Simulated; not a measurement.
# Varying the input for I

All trials start from this input:

```yaml
crystal:
  lattice:
    - [2.5383465792, -3.7066249365, 0.0]
    - [2.5383465792, 3.7066249365, 0.0]
    - [-1.620874837, 0.0, 2.3810977968]
  atoms:
    - { symbol: I, position: [0.5, 0.5, 0.5] }
basis:
  ecutwfc: 420
kpoints:
  mp_grid: { grid: [4, 4, 6] }
hamiltonian:
  xc: pbe
scf:
  occupations: { method: gaussian, width: 0.1 }
output:
  forces: true
  stress: true
  eigenvalues: true
```

Command:

```bash
dft run input.yaml --threads 1 --pin off --max-ram 1331MiB --backend cpu --events-out ev --progress --plain --runs-dir out
```

The run converges in 6 SCF iterations on 34 irreducible k-points: pressure 1.00 GPa, no gap.

The inputs are trials, many of them unsound on purpose. Their numbers show the effect of the settings and aren't properties of the material. Each trial's input is given as a difference from the reference's; energies are extrapolated to zero smearing where there is one, and pressure is positive in compression.

Trial 1:

```diff
 kpoints:
-  mp_grid: { grid: [4, 4, 6] }
+  mp_grid: { grid: [1, 2, 6] }
 hamiltonian:
-  xc: pbe
+  xc: rpbe
+dielectric:
+  field_mesh: kpoints
```

The program refuses the input:

```text
Error: dielectric: with output.stress: true / relax.cell: / md.ensemble: npt_langevin / elastic: — a dielectric run assembles no stress — the request is not carried onto its reference SCF, so the run would end without the tensor the deck asked for; drop the stress request and compute the stress in a separate scf run of the same crystal
```

Next try, with these keys changed back:

```diff
-dielectric:
-  field_mesh: kpoints
```

The run converges in 6 SCF iterations on 8 irreducible k-points: pressure 6.87 GPa, no gap. It warns that the mesh lowers the symmetry.

Trial 2 (the one atom moved, which only shifts the crystal as a whole):

```diff
 crystal:
   atoms:
-    - { symbol: I, position: [0.5, 0.5, 0.5] }
+    - { symbol: I, position: [0.912, 0.627, 0.753] }
 scf:
+  max_iter: 100
```

The run converges in 6 SCF iterations on 34 irreducible k-points: the reference's energy to 0.01 meV per atom, pressure 1.00 GPa, no gap.

Trial 3:

```diff
 scf:
-  occupations: { method: gaussian, width: 0.1 }
+  occupations: { method: tetrahedron }
+  eigensolver: { real_solve: false }
+  max_iter: 84
```

The run converges in 7 SCF iterations on 34 irreducible k-points: energy 4.02 meV per atom above the reference, pressure 1.06 GPa, no gap. It warns that the printed bands weren't solved further after the SCF; that forces and stress under tetrahedra may miss the energy's slope.

Trial 4:

```diff
 basis:
-  ecutwfc: 420
+  ecutwfc: "21 Ha"
 kpoints:
-  mp_grid: { grid: [4, 4, 6] }
+  mp_grid: { grid: [2, 2, 2] }
 hamiltonian:
+  dispersion: none
 scf:
+  lower_state_search: standard
+  algorithm: direct_min
+  max_iter: 63
+magnetization:
+  spin_polarized: true
+  initial_magnetization: 1.0
+  spin_locking: { lock_magnetization: hard }
```

The run converges in 7 SCF iterations on 6 irreducible k-points: pressure 13.87 GPa, no gap, cell moment 1.00 μB. It warns that the SCF threshold is loose for the stress.

Trial 5:

```diff
 basis:
-  ecutwfc: 420
+  ecutwfc: 250
 hamiltonian:
-  xc: pbe
+  xc: pbesol
 scf:
+  n_extra_bands: 5
```

The run converges in 6 SCF iterations on 34 irreducible k-points: pressure -0.32 GPa (unreliable at so low a cutoff), no gap. It warns that the cutoff lies under the recommended one, 420 eV for these potentials.

Trial 6:

```diff
 basis:
-  ecutwfc: 420
+  ecutwfc: "49 Ry"
 kpoints:
-  mp_grid: { grid: [4, 4, 6] }
+  mp_grid: { kspacing: 0.87 }
+magnetization:
+  spin_polarized: true
+  initial_magnetization: 5.0
```

The run converges in 17 SCF iterations on 9 irreducible k-points: energy 18.2 meV per atom below the reference, pressure 3.49 GPa, no gap, cell moment 0.23 μB. It warns that the count of filled bands differs between k-points; that the starting moments were lost.

Wall time of the runs, where recorded: RPBE single point, 1.6 s; PBEsol single point, 2.1 s; PBE single point (5 runs), 2.6 to 7.5 s each. They ran on one thread (processor not recorded). Each time covers all that its run computed. The program was a development build.
